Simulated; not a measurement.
## Cd2SeS under changes of volume

One of the cells (28.023 Å³/atom); the others are scaled copies at fixed shape and fractional positions:

```
CELL_PARAMETERS angstrom
4.29765 0.00000 0.00000
-2.14883 3.72188 0.00000
0.00000 0.00000 7.00787
ATOMIC_POSITIONS crystal
Cd 0.33333 0.66667 0.00964
Cd 0.00000 0.00000 0.49023
Se 0.33333 0.66667 0.62575
S 0.00000 0.00000 0.12238
```

The cell comes from a database or a generator and needn't be the stable form of this composition.

* Program: an electronic-structure code
* Functional: LDA
* Potentials or basis: built-in PAW
* Cutoff: 420 eV (not typed: the program's choice for these potentials)
* k mesh: 7 × 7 × 4
* Occupations: fermi-dirac, width 0.05 eV
* Spin: no spin polarisation

```tsv
volume (Å³/atom)	energy over the lowest point (meV/atom)	pressure (GPa)	gap on the mesh (eV)	largest force (eV/Å)
26.342	0.00	-2.0	0.55	0.046
26.902	8.86	-3.1	0.50	0.036
27.463	21.21	-4.0	0.46	0.027
28.023	?	?	?	?
28.584	54.78	-5.5	0.37	0.035
29.144	75.32	-6.2	0.33	0.047
29.705	97.95	-6.7	0.29	0.059
```

What does the run at 28.023 Å³/atom give?

Energy over the lowest point 36.64 meV/atom; pressure -4.8 GPa; gap on the mesh 0.41 eV; largest force 0.023 eV/Å.

Worked out: A Birch-Murnaghan fit of order 3 (a polynomial in V^(-2/3)) to the other rows has no minimum within the range. It gives 36.63 meV/atom at 28.023 Å³/atom, against the run's 36.64, and -dE/dV = -4.8 GPa, against -4.8. A straight line through the other rows of the gap, of slope -2.16 eV per unit of ln V (its deformation potential), gives 0.41 eV, against the run's 0.41.

Energies are extrapolated to zero smearing.

Caveats: odd divisions of the mesh miss points on the zone boundary, where band edges often lie, so the gap on the mesh can be too wide; the PAW data sets come from PBE, with cores solved anew for the run's functional, which leaves a small shift of forces and pressure.

Spin-orbit coupling on Cd, Se is left out.

Cost: 7 timed runs behind this (LDA single point; inputs of 4 atoms) took 5.5 to 9.7 s of wall time each (median 5.9 s), on 2 threads of Arm Neoverse V1. Launch command: `dft run input.yaml --threads 2 --pin off --max-ram 5632MiB --backend cpu --events-out ev --progress --plain --runs-dir out`. The hosts were shared with other jobs. The program was a development build.
